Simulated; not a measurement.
# Ag3Au: distorted cells

Theory: DFT PBE, scalar-relativistic, plane waves, PAW.

Settings: cutoff 420 eV, Γ-centred mesh 10×10×10 on the computed 4-atom cell, Gaussian smearing of 0.10 eV; no spin polarisation.

Reference cell:

```
Ag Au
1.0
     4.11109    0.00000    0.00000
     0.00000    4.11109    0.00000
     0.00000    0.00000    4.11109
Ag Au
3 1
Direct
  0.50000 0.00000 0.50000
  0.00000 0.50000 0.50000
  0.50000 0.50000 0.00000
  0.00000 0.00000 0.00000
```

Each variant moves atoms of this cell by the vectors given, if any (Å), and then applies a symmetric strain (tensor components, Cartesian axes). The reference cell isn't relaxed at this level. Energies are per atom at zero smearing, counted from the lowest variant. Pressure is positive in compression.

1. strain (xx yy zz yz xz xy, %) 0.21 0.21 0.21 0.00 0.00 0.00
2. strain (xx yy zz yz xz xy, %) 4.51 4.51 4.51 0.00 0.00 0.00
3. strain (xx yy zz yz xz xy, %) 0.51 0.51 0.51 0.00 0.00 0.00

```json
{"result": "A", "ΔE (meV/atom)": "1.6", "P (GPa)": "2.14"}
{"result": "B", "ΔE (meV/atom)": "55.5", "P (GPa)": "-7.95"}
{"result": "C", "ΔE (meV/atom)": "0.0", "P (GPa)": "1.15"}
```

(1) Which variant gave which result?

Spin–orbit coupling is left out, which can shift energies with elements as heavy as these.

Results:

(1) A is 1, B is 2, C is 3. The pressure falls as the cell grows: from the smallest volume to the largest the variants are 1, 3, 2.

Timing: 3 timed runs behind this (PBE single point; inputs of 4 atoms) took 18 to 25 s of wall time each, on one thread (processor not recorded). Launch command: `dft run input.yaml --threads 1 --pin off --max-ram 1331MiB --backend cpu --events-out ev --progress --plain --runs-dir out`. The program was a development build.
